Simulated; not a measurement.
The system is Co2Ge.

```
Ge Co
1.0
     4.00528    0.00000    0.00000
    -2.00264    3.46867    0.00000
     0.00000    0.00000    5.01505
Ge Co
2 4
Cartesian
  2.0026 1.1562 3.7613
  0.0000 2.3124 1.2538
  0.0000 2.3124 3.7613
  0.0000 0.0000 0.0000
  0.0000 0.0000 2.5075
  2.0026 1.1562 1.2538
```

The cell is a database's computed one.

Base run:

| Property | Result |
| --- | --- |
| Program | unnamed code |
| Functional | PBEsol |
| Potentials or basis | built-in PAW |
| Cutoff | 420 eV (not typed: the program's choice for these potentials) |
| k mesh | 7 × 7 × 5 |
| Occupations | fermi-dirac, width 0.05 eV |
| Spin | collinear spin, ferromagnetic start |
| Starting moments | [0.0, 0.0, 2.0, 2.0, 2.0, 2.0] μB |
| Fixed moment | 8 μB |

Its results: pressure 10.8 GPa; site moments Ge +0.11; Co +1.65, +2.06 μB.

Task: The run is repeated on the same cell with these changes: fixed moment from 8 μB to 12 μB; moments at the start from [0.0, 0.0, 2.0, 2.0, 2.0, 2.0] to [0.0, 0.0, 3.0, 3.0, 3.0, 3.0]. What comes out?

Result: Pressure 35.0 GPa; site moments Ge +0.35; Co +2.38, +2.60 μB.

Caveats: the total moment is fixed, so each spin has its own Fermi level; the PAW data sets come from PBE, with cores solved anew for the run's functional, which leaves a small shift of forces and pressure; the thresholds are loose for stress; the pressure on the cell as given is tens of GPa (some runs).

Time and hardware: of two timed runs behind this (PBEsol single point; inputs of 6 atoms), the shorter took 8.7 s of wall time and the longer 9.7 s, on 2 threads of Arm Neoverse V2. Launch command: `dft run input.yaml --threads 2 --pin off --max-ram 5632MiB --backend cpu --events-out ev --progress --plain --runs-dir out`. The hosts were shared with other jobs. The program was a development build.
